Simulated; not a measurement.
# HfO2 with a defect (La on a Hf site): a single-point run

Aim: the field gradients at the nuclei of HfO2 with a defect (La on a Hf site), from a sound single-point run.

Program: an electronic-structure code. Level of theory: DFT, PBE, plane-wave PAW, default files, scalar-relativistic. These are calculated values, not measurements.

## (1) The run

File input.yaml:

```yaml
crystal:
  lattice:
    - [0.0, 5.115, 5.115]
    - [5.115, 0.0, 5.115]
    - [5.115, 5.115, 0.0]
  atoms:
    - { symbol: LAx, position: [0.0, 0.0, 0.0] }
    - { symbol: Hf, position: [0.0, 0.0, 0.5] }
    - { symbol: Hf, position: [0.0, 0.5, 0.0] }
    - { symbol: Hf, position: [0.0, 0.5, 0.5] }
    - { symbol: Hf, position: [0.5, 0.0, 0.0] }
    - { symbol: Hf, position: [0.5, 0.0, 0.5] }
    - { symbol: Hf, position: [0.5, 0.5, 0.0] }
    - { symbol: Hf, position: [0.5, 0.5, 0.5] }
    - { symbol: O, position: [0.125, 0.125, 0.125] }
    - { symbol: O, position: [0.125, 0.125, 0.625] }
    - { symbol: O, position: [0.125, 0.625, 0.125] }
    - { symbol: O, position: [0.125, 0.625, 0.625] }
    - { symbol: O, position: [0.625, 0.125, 0.125] }
    - { symbol: O, position: [0.625, 0.125, 0.625] }
    - { symbol: O, position: [0.625, 0.625, 0.125] }
    - { symbol: O, position: [0.625, 0.625, 0.625] }
    - { symbol: O, position: [0.375, 0.375, 0.375] }
    - { symbol: O, position: [0.375, 0.375, 0.875] }
    - { symbol: O, position: [0.375, 0.875, 0.375] }
    - { symbol: O, position: [0.375, 0.875, 0.875] }
    - { symbol: O, position: [0.875, 0.375, 0.375] }
    - { symbol: O, position: [0.875, 0.375, 0.875] }
    - { symbol: O, position: [0.875, 0.875, 0.375] }
    - { symbol: O, position: [0.875, 0.875, 0.875] }
total_charge: -1
kpoints:
  mp_grid: { grid: [3, 3, 3] }
scf:
  occupations: { method: fermi_dirac, width: 0.01 }
  max_iter: 75
hamiltonian:
  xc: pbe
  pseudopotentials: { kind: paw }
output:
  forces: true
  stress: true
  populations: true
  efg:
    quadrupole_moments_barn: { La: 0.206, Hf: 3.365, O: -0.02558 }
    contact_densities: true
```

Started as:

```
$ dft run input.yaml --threads 1 --pin off --max-ram 3072MiB --backend cpu --events-out ev --progress --plain --runs-dir out
```

The log of the run:

```text
Error: YAML parse error: error: line 7 column 17: `LAx` is not an element symbol (H … Og, case-exact)
 --> <input>:7:17
  |
5 |     - [5.115, 5.115, 0.0]
6 |   atoms:
7 |     - { symbol: LAx, position: [0.0, 0.0, 0.0] }
  |                 ^ `LAx` is not an element symbol (H … Og, case-exact)
8 |     - { symbol: Hf, position: [0.0, 0.0, 0.5] }
9 |     - { symbol: Hf, position: [0.0, 0.5, 0.0] }
  |
```

Wall time 0.02 s (1 thread of Arm Neoverse V1, shared host); peak memory 0.02 GiB.

## (2) Reading the log

The program refused the input before any cycle. It says: «line 7 column 17: `LAx` is not an element symbol (H … Og, case-exact)»

One of the atoms is labelled with something that isn't a chemical symbol in the accepted spelling.

What to do: mend the symbol.

## (3) Second try

Besides the cure, the input differs in scf.max_iter.

Changes to input.yaml since step 1:

```diff
@@ -6,3 +6,3 @@
   atoms:
-    - { symbol: LAx, position: [0.0, 0.0, 0.0] }
+    - { symbol: La, position: [0.0, 0.0, 0.0] }
     - { symbol: Hf, position: [0.0, 0.0, 0.5] }
@@ -35,3 +35,2 @@
   occupations: { method: fermi_dirac, width: 0.01 }
-  max_iter: 75
 hamiltonian:
```

Started as:

```
$ dft run input.yaml --threads 1 --pin off --max-ram 3072MiB --backend cpu --events-out ev --progress --plain --runs-dir out
```

Excerpt of the output:

```text
[...]
Basis set: ecut = 420 eV, 5209 PW (Γ), exchange–correlation on 100×100×100 points (8 copies of the dense FFT grid, shifted against one another)
[...]
k-points: 4 of 27
[...]
SCF iter   1: F=—  HF=-125399.937136 eV  |F-HF|=—  |Δ(HF+E_count)|=         —  Δρ=1.71e-2  dr2=9.12e-1  ethr=1.77e-3  ⟨swp⟩=5.2  Hψ=2152  notcnv=0  defer=34
preconditioner: auto → Resta (q_TF=auto, 2.765 Å⁻¹)  ε∞=5.6  [insulator: Δε(μ)=3.843 eV  Ē_g=17.595 eV  σ=0.010 eV  W_gap=1.00  n_scr=112 (ndim 8)  ℏωp=37.7 eV  f_vac=0.064  D(μ)=0.00/eV (n_scr^D=0)  ε∞_Penn≈5.6]
SCF iter   2: F=—  HF=-125399.658689 eV  |F-HF|=—  |Δ(HF+E_count)|=   2.78e-1  Δρ=6.99e-3  dr2=1.42e-1  ethr=3.14e-4  ⟨swp⟩=2.2  Hψ=1404  notcnv=0  defer=90
[...]
SCF iter   9: F=—  HF=-125399.589489 eV  |F-HF|=—  |Δ(HF+E_count)|=   6.98e-7  Δρ=7.02e-6  dr2=1.01e-7  ethr=2.28e-9  ⟨swp⟩=2.0  Hψ=1186  notcnv=0  defer=90
SCF iter  10: F=-125399.589489 eV  HF=-125399.589489 eV  |F-HF|=5.56e-8  |Δ(HF+E_count)|=   2.16e-7  Δρ=4.22e-6  dr2=3.89e-8  ethr=3.45e-11  ⟨swp⟩=11.8  Hψ=3329  notcnv=0
[...]
SCF converged after 10 iterations
Free energy (F): -125399.589489 eV
[...]
E sigma→0 (E₀):  -125399.589489 eV
Fermi energy:    17.132841 eV
[...]
  P = ⅓ Tr σ = 6.5992 GPa (65.992 kbar)
[...]
```

Run time: 27 s. Hardware: 1 thread of Arm Neoverse V1, shared host; peak memory 0.78 GiB.

The printed gradients, by site:

| site | atoms | distance from the defect (Å) | V_zz (10²¹ V/m²) | η | C_Q (MHz) |
| --- | --- | --- | --- | --- | --- |
| La | 1 | 0.00 | 0.00 | – | 0 (¹³⁹La) |
| O9 | 9, 10, 11, 13, … | 2.21 | -2.76 | 0.00 | 1.71 (¹⁷O) |
| Hf2 | 2, 3, 4, 5, … | 3.62 | 3.16 | 0.40 | 257 (¹⁷⁷Hf) |
| O12 | 12, 14, 15, 16, … | 4.24 | -0.44 | 0.00 | 0.273 (¹⁷O) |
| Hf8 | 8 | 5.12 | 0.00 | – | 0 (¹⁷⁷Hf) |

Conventions: |V_zz| ≥ |V_yy| ≥ |V_xx|, η = (V_xx − V_yy)/V_zz, C_Q = eQV_zz/h. Q values from Pyykkö, Mol. Phys. 116, 1328 (2018).

## (4) What came out

| quantity | value |
| --- | --- |
| first try | refused |
| cause | no such element symbol |
| second try | converged, 10 SCF cycles |
| energy (zero set by the potentials) | -125399.5895 eV |
| pressure | 6.60 GPa |
| gap on the mesh | 3.64 eV |
| largest force | 3.716 eV/Å |
| largest V_zz in size | 3.16 × 10²¹ V/m² at Hf2 |

The mended input goes through in 10 SCF cycles. The largest force in the second run is 3.716 eV/Å, so the atoms are not at their relaxed places.

The gaps are Kohn-Sham values of a semilocal functional, not quasiparticle or optical gaps. Such gaps usually fall short of the measured ones.
